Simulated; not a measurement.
Ideal shear of a crystal plane in Al2O3

The calculation used DFT r2SCAN, scalar-relativistic, plane waves, PAW. Settings: plane waves to 500 eV, k-mesh 9×9×2 (Γ-centred), Gaussian smearing 0.05 eV. No spin polarisation. Energies are free energies at this smearing, counted from the undisturbed cell; pressure is positive in compression.

Zero of the scan (relaxed at this level; this form isn't the usual structure):

```
CELL_PARAMETERS angstrom
-1.50139 -2.60048 0.00000
1.50139 -2.60048 0.00000
0.00000 0.00000 17.34009
ATOMIC_POSITIONS crystal
Al 0.00000 0.00000 0.55750
Al 0.33333 0.33333 0.89083
Al 0.66667 0.66667 0.22417
Al 0.00000 0.00000 0.05723
Al 0.33333 0.33333 0.39056
Al 0.66667 0.66667 0.72390
O 0.00000 0.00000 0.72250
O 0.33333 0.33333 0.05583
O 0.66667 0.66667 0.38917
O 0.00000 0.00000 0.16842
O 0.33333 0.33333 0.50175
O 0.66667 0.66667 0.83508
O 0.00000 0.00000 0.94410
O 0.33333 0.33333 0.27743
O 0.66667 0.66667 0.61077
```

The cut lies on the cell's a–b face, a (0 0 -1) plane (indices in the standard cell, whose axes needn't be the Cartesian ones shown) of area 7.81 Å², between layers 1.94 Å apart. Vector c is tilted by f times 1·a + 1·b (length 5.201 Å) with the atoms' Cartesian places fixed: one unrelaxed fault a cell. The traction is dγ/du, the slope of γ against the slip u in Å.

```csv
f,γ (mJ/m²),traction (GPa)
0.0000,0,0.0
0.0833,519,21.2
0.1667,1545,22.5
0.2500,2230,8.0
0.3333,2337,0.0
0.4167,2562,13.9
0.5000,3699,38.2
0.5833,5579,42.3
0.6667,6660,0.0
0.7500,5409,-52.8
0.8333,2783,-60.3
0.9167,693,-32.9
```

Problem. Read off the first barrier and the stress needed to climb it, and compare with Frenkel's sinusoid.

Solution. Among the sampled points the traction first falls to zero at f = 0.333, a slip of 1.73 Å, with γ ≈ 2337 mJ/m², which stands in for the unstable fault energy γ_us, and the steepest sampled slope before it is 22.5 GPa. A sinusoid γ = γ_us sin²(πu/λ) with its maximum there has λ = 3.47 Å and a largest slope πγ_us/λ = 21.2 GPa (1 mJ/m² per Å = 0.01 GPa).

Problem. Is there a metastable fault on this line?

Solution. At f = 0.333 the energy is stationary and rises again beyond: a shelf, or a maximum and a very shallow minimum close together, which these points barely resolve. The traction is larger one step after this point than one step before it, which favours a shallow minimum here. Further slip along the line climbs to 6660 mJ/m², so from there another slip direction is likely easier.

The cut is rigid; relaxing the faces lowers these energies and usually the stresses.

Cost: 12 runs of about 9.6 core-minutes in all, on Intel Xeon Platinum 8259CL (Skylake/Cascade Lake) (shared hosts).